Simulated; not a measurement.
Computed with DFT PBE, scalar-relativistic, plane waves, PAW. Settings: cutoff 420 eV, Γ-centred meshes spaced at most about 0.3 Å⁻¹, and about 0.25 Å⁻¹ or finer for metals (2π included), Gaussian smearing. No spin polarisation.

Each guess is relaxed in cell and atoms at zero pressure, on a coarse mesh first where it starts far from rest and then on a converged one. The steps can't lower the symmetry of the start, but it can rise. Energies are static (0 K, no zero-point motion).

This guess for SiTe2 isn't its lowest structure:

Space group Cmmm (No. 65). a = 6.851 Å, b = 8.031 Å, c = 3.317 Å, α = 90.00°, β = 90.00°, γ = 90.00°
```csv
atom,site,symmetry,x,y,z
Si,2a,mmm,0.0000,0.0000,0.0000
Te,4i,m2m,0.5000,0.7547,0.0000
```

Q: What does it relax into?

A: Cmmm at 30.4 Å³/atom → Cmmm at 31.7 Å³/atom. Conventional cell: a = 7.339 Å, b = 9.133 Å, c = 2.841 Å. Si is surrounded by 2 Te at 2.70 Å and 2 Si at 2.84 Å; Te is surrounded by 1 Si at 2.70 Å and 2 Te at 2.84 Å.

```yaml
crystal:
  lattice:
    - [3.66971, -4.56645, 0.00000]
    - [3.66971, 4.56645, 0.00000]
    - [0.00000, 0.00000, 2.84105]
  atoms:
    - { symbol: Si, position: [0.00000, 0.00000, 0.00000] }
    - { symbol: Te, position: [0.70472, 0.29528, 0.00000] }
    - { symbol: Te, position: [0.29528, 0.70472, 0.00000] }
```

Q: Compare it with the lowest SiTe2 structure at this level.

A: It lies 0.48 eV/atom above the lowest of the 13 forms computed, a structure that the Crystallography Open Database (COD) lists, of the cadmium iodide type. Space group P-3m1 (No. 164), trigonal, a = 3.797 Å, c = 7.296 Å. Si has 6 Te at 2.73 Å; around Te lie 3 Si at 2.73 Å. That form has 30.4 Å³/atom and no gap on its mesh, nor has the guess's end. Counting Te atoms around Si (those within 1.25 times the shortest such distance or 1.15 times the sum of covalent radii), the guess's end has Si 2 and the lowest form has Si 6. The guess's end holds Te–Te chains (shortest 2.84 Å); in the lowest form the shortest Te–Te distance is 3.80 Å.

No dispersion correction is applied, so the spacing and binding between layers, chains or molecules are poorly described (P-3m1, Cmmm), and this can change margins and order among such cells. Spin–orbit coupling, which can matter for Te, is left out. The zero gap of P-3m1 may come from the functional, which often closes small gaps. Some candidate types were left out of the draw beforehand, so a known form may be missing.
